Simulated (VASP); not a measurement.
## RuW under changes of volume

One of the cells (14.579 Å³/atom); the others are scaled copies at fixed shape and fractional positions:

```
CELL_PARAMETERS angstrom
2.76378 0.00000 0.00000
-1.38189 2.39351 0.00000
0.00000 0.00000 4.40789
ATOMIC_POSITIONS crystal
W 0.66667 0.33333 0.00000
Ru 0.00000 0.00000 0.50000
```

The cell comes from a database or a generator and needn't be the stable form of this composition.

* Program: VASP 6.6.1
* Functional: PBEsol
* Potentials or basis: VASP PAW PBE potentials, release 64 (W_sv, Ru_pv)
* Cutoff: 520 eV
* k mesh: 10 × 10 × 6
* Occupations: fermi-dirac, width 0.05 eV
* Spin: no spin polarisation

```csv
volume (Å³/atom),energy over the lowest point (meV/atom),pressure (GPa)
13.996,?,?
14.288,6.23,6.8
14.579,0.00,-0.1
14.871,5.62,-6.2
15.163,21.87,-11.7
```

Problem. What does the run at 13.996 Å³/atom give?

Solution. Energy over the lowest point 25.66 meV/atom; pressure 14.5 GPa.

Worked out: A Birch-Murnaghan fit of order 2 (a polynomial in V^(-2/3)) to the other rows has its minimum at 14.58 Å³/atom with B0 = V·E''(V) = 323 GPa at fixed shape and positions, which overstates the stiffness. It gives 25.50 meV/atom at 13.996 Å³/atom, against the run's 25.66, and -dE/dV = 14.4 GPa, against 14.5.

Energies are extrapolated to zero smearing.

Caveats: the PAW data sets were made with another functional, which shifts forces and pressure a little.

Time and hardware: 4 timed runs behind this (PBEsol equation of state; inputs of 2 atoms) needed 22 to 33 s of wall time each, on one MPI rank of AMD EPYC 7R43 (Zen 3). Launch command: `mpirun -np 1 vasp_std > vasp.out`. The hosts were shared with other jobs, which can slow a run.
